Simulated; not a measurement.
**Single run: SbPd**

The command:

```bash
dft run input.yaml --threads 1 --pin off --max-ram 2560MiB --backend cpu --events-out ev --progress --plain --runs-dir out
```

The input file (plane waves):

```yaml
crystal:
  lattice:
    - [2.021006, 3.500483, 0.0]
    - [-2.021006, 3.500483, 0.0]
    - [0.0, 0.0, 5.543616]
  atoms:
    - { symbol: Pd, position: [0.0, 0.0, 0.0] }
    - { symbol: Pd, position: [0.0, 0.0, 0.5] }
    - { symbol: Sb, position: [0.33333, 0.33334, 0.25] }
    - { symbol: Sb, position: [0.66666, 0.66667, 0.75] }
  symmetry: { tolerance: 0.0003 }
kpoints:
  mp_grid: { grid: [5, 5, 3], shift: [0, 0, 0] }
magnetization:
  spin_polarized: false
scf:
  occupations: { method: fermi_dirac, width: 0.123 }
hamiltonian:
  pseudopotentials: { kind: paw }
  xc: pbe
  hubbard: { sites: [{ species: Pd, l: d, u_eff: 4.0 }], double_counting: amf }
basis:
  ecutwfc: 420
output:
  forces: true
  stress: true
  eigenvalues: true
  write_density: true
  write_potential: true
  elf: true
  volumetric_format: npy
```

Origin of the cell: a database entry, scaled a little.

Output (shortened):

```
SCF iter   1: F=—  HF=-26921.504032 eV  Δρ=1.65e-1  dr2=3.01e1
SCF iter   2: F=—  HF=-26916.391593 eV  Δρ=3.88e-2  dr2=4.26e-1
SCF iter   3: F=—  HF=-26916.338701 eV  Δρ=1.88e-2  dr2=1.28e-1  defer=3
SCF iter   4: F=—  HF=-26916.340778 eV  Δρ=4.98e-3  dr2=9.92e-3  defer=3
SCF iter   5: F=—  HF=-26916.340909 eV  Δρ=7.08e-4  dr2=3.57e-4  defer=3
SCF iter   6: F=—  HF=-26916.340947 eV  Δρ=9.70e-5  dr2=1.10e-5  defer=3
SCF iter   7: F=—  HF=-26916.340936 eV  Δρ=3.85e-5  dr2=1.78e-6  defer=3
SCF iter   8: F=—  HF=-26916.340936 eV  Δρ=1.27e-5  dr2=1.89e-7  defer=3
SCF iter   9: F=-26916.340936 eV  HF=-26916.340936 eV  Δρ=5.12e-6  dr2=3.28e-8
SCF 1 converged in 9 iterations: F = -26916.340936 eV  dr2 = 3.28e-8
SCF converged after 9 iterations
Free energy (F): -26916.340936 eV
Harris-Foulkes:  -26916.340936 eV  (|F-HF|=9.79e-10)
Internal energy: -26916.245523 eV  (E = F + TS)
E sigma→0 (E₀):  -26916.293230 eV
Entropy (-TS):   -0.095413 eV (-23.853 meV/atom)
Fermi energy:    15.914570 eV
--- Per-component energies (eV) ---
  E_band       = -618.020502
  E_kinetic    = 1449.755287
  E_local      = -7186.446010  (includes V_loc(G=0)·N_el)
  E_nonlocal   = 1161.322529
  E_hartree    = 3116.873336
  E_xc         = -617.926392
  E_vxc        = -620.994953  (∫ρ·V_xc dr)
  E_hubbard    = -0.126890  (on-site DFT+U / exact-exchange correction)
  E_vhub       = -0.253778  (the Hubbard potential's part of the band-sum identity)
  E_paw        = -16655.572860  (= ΣΔE_a)
  E_vpaw       = -1655.161569  (= ΣTr[D̂ρ^β])
  E_aug_tail   = 0.000396  (compensation charges beyond the density's cutoff)
  E_ewald      = -8184.124919
  E_smearing   = -0.095413  (= −TS)
  Σ components = -26916.340936   (vs F -26916.340936, Δ=0.00e0)
DFT+U double counting: amf (around mean field; hamiltonian.hubbard.double_counting)
--- Forces (eV/Å), atoms counted from 1 ---
  atom   1  Pd     0.000000    -0.000000     0.000000
  atom   2  Pd     0.000000     0.000000    -0.000000
  atom   3  Sb    -0.000000     0.000000     0.000000
  atom   4  Sb    -0.000000    -0.000000     0.000000
  max |Σ_I F_I| component: 2.31e-17 eV/Å
--- Stress (GPa, compression-positive) ---
        9.561343       0.000000       0.000000
        0.000000       9.561343       0.000000
        0.000000       0.000000       9.042644
  P = ⅓ Tr σ = 9.3884 GPa (93.884 kbar)
Occupation matrices written to <dir>
```

Caveats: no spin-orbit coupling, though heavy elements are present; the k mesh is coarse if the cell is a metal.

Time: 4 s on 1 thread of Arm Neoverse V1 (shared host), peak memory 0.35 GiB, from the program's own first density.
